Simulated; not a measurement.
Ti3AlC:

```xyz
5
Lattice="4.1699 0.0000 0.0000 0.0000 4.1699 0.0000 0.0000 0.0000 4.1699" Properties=species:S:1:pos:R:3 pbc="T T T"
Ti    0.0000    2.0850    2.0850
Ti    2.0850    0.0000    2.0850
Ti    2.0850    2.0850    0.0000
Al    0.0000    0.0000    0.0000
C     2.0850    2.0850    2.0850
```

The cell comes from a database or a generator and needn't be the stable form of this composition.

* Program: an electronic-structure code
* Task: relaxation of cell and atoms
* Functional: PBEsol
* Potentials or basis: built-in PAW
* Cutoff: 420 eV (not typed: the program's choice for these potentials)
* k mesh: 5 × 5 × 5
* Occupations: fermi-dirac, width 0.05 eV
* Spin: no spin polarisation

At the start: volume 14.50 Å³/atom.

Q: Where does the relaxation end?

A: It ends after 4 steps and the volume is 14.20 Å³/atom (-2.1 %); space group Pm-3m (No. 221, to 0.05 Å).

The path:
```
step  energy change (eV)  largest force (eV/Å)  volume (Å³)
   1              0.0000                0.0000        72.51
   2             -0.0162                0.0000        70.75
   3             -0.0165                0.0000        71.01
   4             -0.0158                0.0000        71.01
```

Final structure:
```cif
data_structure
_symmetry_space_group_name_H-M 'P 1'
_symmetry_Int_Tables_number 1
_cell_length_a 4.1411
_cell_length_b 4.1411
_cell_length_c 4.1411
_cell_angle_alpha 90.000
_cell_angle_beta 90.000
_cell_angle_gamma 90.000
_cell_volume 71.01
loop_
_atom_site_label
_atom_site_type_symbol
_atom_site_fract_x
_atom_site_fract_y
_atom_site_fract_z
_atom_site_occupancy
Ti1 Ti 0.00000 0.50000 0.50000 1
Ti2 Ti 0.50000 0.00000 0.50000 1
Ti3 Ti 0.50000 0.50000 0.00000 1
Al1 Al 0.00000 0.00000 0.00000 1
C1 C 0.50000 0.50000 0.50000 1
```

Caveat: the plane-wave basis is chosen anew once the cell has moved, so the energies of steps on either side of that aren't comparable; the PAW data sets come from PBE, with cores solved anew for the run's functional, which leaves a small shift of forces and pressure.

Cost: the PBEsol cell relaxation behind this (5 atoms in its input) needed 2.7 s on 2 threads of Intel Xeon Platinum 8488C (Sapphire Rapids), with a peak memory of 0.4 GiB. The command was `dft run input.yaml --threads 2 --pin off --max-ram 5632MiB --backend cpu --events-out ev --progress --plain --runs-dir out`. The host was shared, so the time is rough. The program was a development build.
